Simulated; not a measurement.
Set up this calculation, as the native input.

```yaml
Task: relaxation of cell and atoms
Functional: PBE
Dispersion: D4
Potentials_or_basis: built-in PAW
Cutoff: "420 eV (not typed: the program's choice for these potentials)"
k_mesh: 8 × 8 × 8
Occupations: fermi-dirac, width 0.05 eV
Spin: no spin polarisation
```

Crystal: NbRu.

```
CELL_PARAMETERS angstrom
3.18400 0.00000 0.00000
0.00000 3.18400 0.00000
0.00000 0.00000 3.18400
ATOMIC_POSITIONS crystal
Ru 0.50000 0.50000 0.50000
Nb 0.00000 0.00000 0.00000
```

These files were run (other wordings do the same):

input.yaml

```yaml
crystal:
  lattice:
    - [3.184, 0.0, 0.0]
    - [0.0, 3.184, 0.0]
    - [0.0, 0.0, 3.184]
  atoms:
    - { symbol: Ru, position: [0.5, 0.5, 0.5] }
    - { symbol: Nb, position: [0.0, 0.0, 0.0] }
hamiltonian:
  xc: pbe
  pseudopotentials: { kind: paw }
  dispersion: d4
kpoints:
  mp_grid: { grid: [8, 8, 8] }
scf:
  occupations: { method: fermi_dirac, width: 0.05 }
output:
  forces: true
  stress: true
  eigenvalues: true
relax:
  f_tol: 0.01
  max_steps: 40
  cell: { stress_tol: 0.05 }
```

Potentials or basis: built-in PAW.

Command:

```sh
$ dft run input.yaml --threads 2 --pin off --max-ram 5632MiB --backend cpu --events-out ev --progress --plain --runs-dir out
```

It gave:

```
Relaxed volume                         : 15.72 Å³/atom
Relaxed cell                           : a = 3.156 Å, b = 3.156 Å, c = 3.156 Å, α = 90.00°, β = 90.00°, γ = 90.00°
Space group after relaxing (to 0.05 Å) : Pm-3m (No. 221)
Energy gained by relaxing              : 8.0 meV/atom
Ionic steps                            : 4
Pressure after relaxing                : 0.0 GPa
Band gap on the k mesh                 : none (metal or under the smearing width)
```

Caveat: the plane-wave basis is chosen anew once the cell has moved, so the energies of steps on either side of that aren't comparable; pairwise dispersion overbinds metals, which lowers pressure and volume.

Run time: 5.5 s on 2 threads of Arm Neoverse V1 (shared host), peak memory 0.31 GiB.
